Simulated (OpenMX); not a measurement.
The system is Al2Ru.

```xyz
3
Lattice="-1.5604 1.5604 4.2218 1.5604 -1.5604 4.2218 1.5604 1.5604 -4.2218" Properties=species:S:1:pos:R:3 pbc="T T T"
Ru    0.0000    0.0000    0.0000
Al    0.0000    0.0000    2.8776
Al    0.0000    0.0000    5.5660
```

The cell comes from a database or a generator and needn't be the stable form of this composition.

- Program: OpenMX 3.8.5
- Task: single point
- Functional: PBE
- Potentials or basis: OpenMX 2013 PBE set, Ru7.0-s3p2d2, Al7.0-s2p2d1, grid cutoff 400 Ry
- k mesh: 13 × 13 × 13
- Occupations: fermi-dirac, width 0.05 eV
- Spin: no spin polarisation

On this cell: pressure 4.6 GPa; largest force 0.182 eV/Å; band gap on the k mesh none (metal or under the smearing width).

The same run follows on a disturbed copy (atoms moved at random, drawn with an rms of 0.05 Å):

```
Ru Al
1.0
    -1.56042    1.56042    4.22181
     1.56042   -1.56042    4.22181
     1.56042    1.56042   -4.22181
Ru Al
1 2
Direct
  0.01481 0.00199 0.00329
  0.33971 0.33851 0.99676
  0.65565 0.64251 0.98224
```

Q: What does the disturbed cell give?

A: The energy (extrapolated to zero smearing) moves by +9.7 meV/atom; pressure 5.1 GPa; largest force 0.662 eV/Å; band gap on the k mesh none (metal or under the smearing width).

Forces in eV/Å, atoms in the order of the input:
```
Ru  -0.160 -0.294 -0.534
Al  -0.144  0.112 -0.012
Al   0.304  0.187  0.558
```

Caveats: the basis of atomic orbitals isn't converged, which shifts pressures, moduli and gaps.

Timing: of two timed runs behind this (PBE single point; inputs of 3 atoms), the shorter needed 3 min of wall time and the longer 3.2 min, on one thread of Arm Neoverse V1. Launch command: `openmx Al2Ru.dat -nt 1 > Al2Ru.std`. The hosts were shared, so the times are rough.
